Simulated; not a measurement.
The system is SnSeS.

```
CELL_PARAMETERS angstrom
3.76020 0.00000 0.00000
-1.88010 3.25643 0.00000
0.00000 0.00000 6.36403
ATOMIC_POSITIONS crystal
Sn 0.33333 0.66667 0.00765
Se 0.00000 0.00000 0.75771
S 0.66667 0.33333 0.23464
```

The cell comes from a database or a generator and needn't be the stable form of this composition.

| Property | Result |
| --- | --- |
| Program | unnamed code |
| Task | single point |
| Functional | PBE |
| Potentials or basis | all-electron LAPW, scalar-relativistic |
| Cutoff | 257 eV (chosen from the basis error) |
| Basis error allowed | 0.001 eV/atom |
| k mesh | 8 × 8 × 4 |
| Occupations | fermi-dirac, width 0.05 eV |
| Spin | no spin polarisation |

On this cell: pressure 2.0 GPa; largest force 0.259 eV/Å; band gap on the k mesh 1.00 eV, indirect (least direct gap 1.41 eV).

The same run follows on a disturbed copy (atoms moved at random, drawn with an rms of 0.05 Å):

```
Sn Se S
1.0
     3.76020    0.00000    0.00000
    -1.88010    3.25643    0.00000
     0.00000    0.00000    6.36403
Sn Se S
1 1 1
Direct
  0.32492 0.64884 0.00500
  0.00258 0.00641 0.75804
  0.65970 0.32784 0.23482
```

Q: What does the disturbed cell give?

A: The energy moves by +5.9 meV/atom; pressure 2.1 GPa; largest force 0.559 eV/Å; band gap on the k mesh 0.94 eV, indirect (least direct gap 1.39 eV).

Forces on the atoms (eV/Å):
```
Sn  -0.062  0.389  0.359
Se   0.001 -0.317 -0.460
S    0.061 -0.072  0.101
```

Stress tensor (GPa, compression positive):
```
1.72 0.00 0.17
0.00 2.27 0.76
0.17 0.76 2.41
```

Caveats: spin-orbit coupling is left out, which moves the levels of the heavy elements; this functional lacks dispersion, which binds the layers, so the pressure and a relaxed spacing across them are unreliable (some runs).

A k mesh can miss the band edges.

Cost: of two timed runs behind this (PBE single point; inputs of 3 atoms), the shorter took 17 s of wall time and the longer 64 s, on 2 threads of Arm Neoverse V2. Launch command: `dft run input.yaml --threads 2 --pin off --max-ram 6144MiB --backend cpu --events-out ev --progress --plain --runs-dir out`. The hosts were shared, and the program was a development build.
